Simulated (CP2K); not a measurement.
Runs of CP2K 2026.2 on ZrSeS. The structure is trigonal, space group P3m1 (No. 156). The conventional cell has a = 3.750 Å, b = 3.750 Å, c = 6.235 Å, α = 90.00°, β = 90.00°, γ = 120.00°. Zr (site symmetry 3m) has 3 S at 2.57 Å and 3 Se at 2.70 Å as nearest neighbours. Se (site symmetry 3m) is surrounded by 3 Zr at 2.70 Å. S (site symmetry 3m) is surrounded by 3 Zr at 2.57 Å. The cell comes from a database or a generator and needn't be the stable form of this composition.

| level | potentials or basis | smearing | EPS_DEFAULT | NGRIDS | points a segment of the path (NPOINTS) | bands added on the path | gap on the mesh (eV) | pressure (GPa) | largest force (eV/Å) |
| --- | --- | --- | --- | --- | --- | --- | --- | --- | --- |
| TB-mBJ | POTENTIAL_UZH Zr GTH-PBE-q12, Se GTH-PBE-q6, S GTH-PBE-q6; TZVP-MOLOPT-PBE-GTH basis | fermi-dirac 0.05 eV | 1.0E-10 | 4 | 6 | 2 | (a) | - | - |
| TASK | POTENTIAL_UZH Zr GTH-SCAN-q12, Se GTH-SCAN-q6, S GTH-SCAN-q6; TZVP-MOLOPT-SCAN-GTH basis | fermi-dirac 0.05 eV | 1.0E-9 | 5 | 6 | 2 | (b) | 5.3 | 0.17 |
| SCAN | POTENTIAL_UZH Zr GTH-SCAN-q12, Se GTH-SCAN-q6, S GTH-SCAN-q6; TZVP-MOLOPT-SCAN-GTH basis | fermi-dirac 0.05 eV | 1.0E-9 | 5 | 10 | 6 | 1.05 | -0.3 | 0.05 |
| r2SCAN | POTENTIAL_UZH Zr GTH-SCAN-q12, Se GTH-SCAN-q6, S GTH-SCAN-q6; TZVP-MOLOPT-SCAN-GTH basis | fermi-dirac 0.1 eV | 1.0E-9 | 5 | 8 | 2 | 1.04 | 0.0 | 0.05 |

Alike in all rows: task band structure; no spin polarisation; cell as given; k mesh 8 × 8 × 5.

Fill in the values left out.

(a) 0.78; (b) 1.46.

Caveats: the basis of atomic orbitals isn't converged, which shifts pressures, moduli and gaps; the potentials were made for another functional, which shifts forces and pressure (some runs); this is a model potential without an energy functional, so only levels have meaning (some runs).

A k mesh can miss the band edges, and the runs leave out spin-orbit coupling on Se, Zr.

Wall-clock times with 3 atoms in the input: r2SCAN band structure, 98 s; SCAN band structure, 1.9 min; TASK band structure, 2.1 min; TB-mBJ band structure, 3.1 min. They ran on one thread of Arm Neoverse V2. Launch command: `OMP_NUM_THREADS=1 cp2k.psmp -i zrses_bands.inp -o zrses_bands.out`. This isn't a like-for-like benchmark. The hosts were shared, so the times are rough.
